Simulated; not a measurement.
Runs of the program on Sn2Ir. It takes space group Fm-3m (No. 225, cubic). Conventional cell: a = 6.338 Å, b = 6.338 Å, c = 6.338 Å, α = 90.00°, β = 90.00°, γ = 90.00°. Around Ir (site symmetry m-3m) lie 8 Sn at 2.74 Å. Sn (site symmetry -43m) is surrounded by 4 Ir at 2.74 Å.

```csv
task,level,cell,k mesh,gap on the mesh (eV),pressure (GPa),relaxed volume (Å³/atom)
relaxation of cell and atoms,RPBE+D4,relaxed,7 × 7 × 7,none,0.0,21.19
relaxation of cell and atoms,BLYP+D3(BJ),relaxed,7 × 7 × 7,none,0.0,21.81
relaxation of cell and atoms,revPBE+D3(BJ),relaxed,7 × 7 × 7,none,0.0,(a)
relaxation of cell and atoms,BLYP+D4,relaxed,7 × 7 × 7,none,0.0,(b)
phonons,PBEsol,as given,5 × 5 × 5,none,-,-
relaxation of cell and atoms,revPBE+D4,relaxed,7 × 7 × 7,none,0.0,21.25
```

Alike in all rows: potentials or basis built-in PAW; no spin polarisation; cutoff (eV) 420; smearing fermi-dirac 0.05 eV.

Problem. Estimate the missing entries.

Solution. (a) 21.15; (b) 22.02.

Caveats: the PAW data sets come from PBE, with cores solved anew for the run's functional, which leaves a small shift of forces and pressure; the plane-wave basis is chosen anew once the cell has moved, so the energies of steps on either side of that aren't comparable (some runs); pairwise dispersion overbinds metals, which lowers pressure and volume (some runs).

A k mesh can miss the band edges, and the runs leave out spin-orbit coupling on Ir, Sn.

A gap of «none» marks a metal or a gap under the smearing width.

Runs at the PBE level aren't shown here.

Wall times: revPBE+D3(BJ) cell relaxation (3 atoms), 5.8 s; RPBE+D4 cell relaxation (3 atoms), 6.4 s; revPBE+D4 cell relaxation (3 atoms), 6.4 s; BLYP+D3(BJ) cell relaxation (3 atoms), 7.3 s; PBEsol phonon run, 7.4 s; BLYP+D4 cell relaxation (3 atoms), 8 s. They ran on one thread of Intel Xeon at 2.3 GHz. This isn't a like-for-like benchmark. The hosts were shared, so the times are rough. The program was a development build.
